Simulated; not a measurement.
## Strain response of TlSn

These are results of DFT PBE, scalar-relativistic, plane waves, PAW, not measurements. (420 eV cutoff, 12×12×8 k-mesh, Gaussian smearing of 0.10 eV, no spin polarisation)

The relaxed crystal:

```
Tl Sn
1.0
     3.31120    0.00000    0.00000
     0.00000    3.31120    0.00000
     0.00000    0.00000    5.41139
Tl Sn
1 1
Direct
  0.00000 0.00000 0.00000
  0.50000 0.50000 0.50000
```

Deformation: shear that moves c along a by the strain times its height over the a-b plane, the cell held and the atoms relaxed, all within the symmetry that the strain leaves. Energies are extrapolated to zero smearing. Stress is positive in compression, on the Cartesian axes of the cell above. On this cell's mesh the reference holds a stress of up to 0.30 GPa.

Spin–orbit coupling is left out, which can shift energies with elements as heavy as these.

| strain (%) | ΔE (meV/atom) | a (Å) | b (Å) | c (Å) | σxx (GPa) | σyy (GPa) | σzz (GPa) | σyz (GPa) | σxz (GPa) | σxy (GPa) |
| --- | --- | --- | --- | --- | --- | --- | --- | --- | --- | --- |
| +0.0 | 0.0 | 3.311 | 3.311 | 5.411 | 0.04 | 0.04 | -0.30 | 0.00 | 0.00 | 0.00 |
| +1.5 | 0.1 | 3.311 | 3.311 | 5.412 | 0.06 | 0.04 | -0.30 | 0.00 | -0.11 | 0.00 |
| +3.0 | 0.6 | 3.311 | 3.311 | 5.414 | 0.12 | 0.04 | -0.31 | 0.00 | -0.20 | 0.00 |
| +4.5 | 1.2 | 3.311 | 3.311 | 5.417 | 0.13 | 0.12 | -0.35 | 0.00 | -0.29 | 0.00 |
| +6.0 | 2.1 | 3.311 | 3.311 | 5.421 | 0.14 | 0.23 | -0.37 | 0.00 | -0.38 | 0.00 |
| +9.0 | 5.0 | 3.311 | 3.311 | 5.433 | 0.12 | 0.49 | -0.30 | 0.00 | -0.66 | 0.00 |

Cost: 6 of the runs behind this (PBE single point; inputs of 2 atoms) took 7.5 to 19 s of wall time each (median 18 s), on one thread (processor not recorded). The program was a development build.
